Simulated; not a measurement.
The system is YGe2Rh2.

```xyz
5
Lattice="-2.0515 2.0515 5.1035 2.0515 -2.0515 5.1035 2.0515 2.0515 -5.1035" Properties=species:S:1:pos:R:3 pbc="T T T"
Rh    2.0515    0.0000    2.5518
Rh    0.0000    2.0515    2.5518
Y     0.0000    0.0000    0.0000
Ge    0.0000    0.0000    6.3488
Ge    0.0000    0.0000    3.8582
```

```yaml
Program: an electronic-structure code
Task: single point
Functional: PBE
Potentials_or_basis: built-in PAW
Cutoff: "420 eV (not typed: the program's choice for these potentials)"
k_mesh: 9 × 9 × 9
Occupations: fermi-dirac, width 0.05 eV
Spin: no spin polarisation
```

On this cell: pressure 5.1 GPa; largest force 0.270 eV/Å; band gap on the k mesh none (metal or under the smearing width).

The same run follows on a disturbed copy (atoms moved at random, drawn with an rms of 0.05 Å):

```
CELL_PARAMETERS angstrom
-2.05150 2.05150 5.10350
2.05150 -2.05150 5.10350
2.05150 2.05150 -5.10350
ATOMIC_POSITIONS crystal
Rh 0.24656 0.75189 0.50250
Rh 0.75714 0.25744 0.50402
Y 0.00365 0.99364 0.00465
Ge 0.62563 0.61415 0.99703
Ge 0.38151 0.37066 0.00188
```

Problem. What changes?

Solution. The energy (extrapolated to zero smearing) moves by +10.1 meV/atom; pressure 5.7 GPa; largest force 0.885 eV/Å; band gap on the k mesh none (metal or under the smearing width).

Forces in eV/Å, atoms in the order of the input:
```
Rh  -0.357  0.302 -0.050
Rh  -0.231  0.131 -0.634
Y   -0.041 -0.042  0.190
Ge   0.314 -0.188 -0.307
Ge   0.315 -0.202  0.802
```

Stress tensor (GPa, compression positive):
```
4.60 0.04 0.06
0.04 6.57 0.03
0.06 0.03 5.99
```

Cost: of two timed runs behind this (PBE single point; inputs of 5 atoms), the shorter took 5.5 s of wall time and the longer 42 s, on 2 threads of Intel Xeon at 2.8 GHz (Skylake/Cascade Lake). Launch command: `dft run input.yaml --threads 2 --pin off --max-ram 5120MiB --backend cpu --events-out ev --progress --plain --runs-dir out`. The hosts were shared with other jobs. The program was a development build.
